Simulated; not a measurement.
Ba$_{2}$ZnN$_{2}$: input and output

The input, for the program (plane waves, PAW):

```yaml
crystal:
  lattice:
    - [0.0, 4.123903, 0.0]
    - [4.123903, 0.0, 0.0]
    - [2.061951, 2.061951, -6.483327]
  atoms:
    - { symbol: Ba, position: [0.3443, 0.3443, 0.3114] }
    - { symbol: Ba, position: [0.6557, 0.6557, 0.6886] }
    - { symbol: Zn, position: [0.0, 0.0, 0.0] }
    - { symbol: "N", position: [0.1411, 0.1411, 0.7178] }
    - { symbol: "N", position: [0.8589, 0.8589, 0.2822] }
  symmetry: { tolerance: 0.0003 }
kpoints:
  mp_grid: { grid: [7, 7, 7], shift: [0, 0, 0] }
  band_path:
    path:
      - [0.0, 0.0, 0.0]
      - [0.5, 0.5, 0.5]
      - [0.5, 0.5, 0.25]
      - [0.0, 0.5, 0.0]
      - [0.0, 0.0, 0.0]
      - [0.0, 0.0, -0.5]
      - [0.0, 0.44942556, -0.27528722]
      - [0.0, 0.55057444, 0.27528722]
      - [0.0, 0.0, 0.0]
      - [0.5, 0.5, 0.5]
      - [0.44942556, 0.55057444, 0.5]
    npoints: 6
magnetization:
  spin_polarized: false
scf:
  occupations: { method: methfessel_paxton, width: 0.0238 }
  lower_state_search: "off"
  max_iter: 200
hamiltonian:
  pseudopotentials: { kind: paw }
  xc: lda
basis:
  ecutwfc: 420
  fft_grid_basis: typed
output:
  forces: true
  stress: true
  eigenvalues: true
  bader: true
  populations: true
  elf: true
  write_potential: true
  volumetric_format: npy
  dos:
    e_range: [-12, 8]
    de: 0.05
    projected: { site_lists: { Ba: [Ba], "N": ["N"], Zn: [Zn] } }
checkpoint:
  read: saved_state
```

The saved state is an earlier solution for the same cell, perhaps on another mesh. 

Output (shortened):

```
SCF iter   1: F=—  Δρ=6.86e-4  dr2=4.78e-4
SCF iter   2: F=—  S|Δr|=    0.00e0  Δρ=2.58e-4  dr2=5.53e-5
SCF iter   3: F=—  S|Δr|=    0.00e0  Δρ=1.34e-4  dr2=2.26e-5
SCF iter   4: F=—  S|Δr|=    0.00e0  Δρ=3.18e-5  dr2=1.15e-6
SCF iter   5: F=—  S|Δr|=    0.00e0  Δρ=1.21e-5  dr2=1.38e-7
SCF iter   6: F=-15555.9023 eV  S|Δr|=    0.00e0  Δρ=1.61e-6  dr2=3.50e-9
Free energy (F): -15555.9023 eV
Harris-Foulkes:  -15555.9023 eV  (|F-HF|=9.28e-10)
Internal energy: -15555.9023 eV  (E = F + TS)
E sigma→0 (E₀):  -15555.9023 eV
Fermi energy:    8.6894 eV
--- Forces (eV/Å), atoms counted from 1 ---
  atom   1  Ba     0.0000     0.0000    -0.1247
  atom   2  Ba     0.0000     0.0000     0.1247
  atom   3  Zn     0.0000     0.0000     0.0000
  atom   4  N      0.0000     0.0000    -0.3311
  atom   5  N      0.0000     0.0000     0.3311
--- Stress (GPa, compression-positive) ---
       -2.2416       0.0000       0.0000
        0.0000      -2.2416       0.0000
        0.0000       0.0000      -5.5134
  P = ⅓ Tr σ = -3.3322 GPa (-33.322 kbar)
--- Bader charges: 5 sites ---
  site symbol  charge [e]  shift [e]
     0     Ba      1.3028     0.0000
     1     Ba      1.3028     0.0000
     2     Zn      0.4657     0.0170
     3      N     -1.5357     0.0085
     4      N     -1.5357     0.0085
```

Origin: a database entry at a rescaled volume.

Run time: the run behind this (5 atoms in its input) took 29 s of wall time on one thread (processor not recorded). The program was a development build.
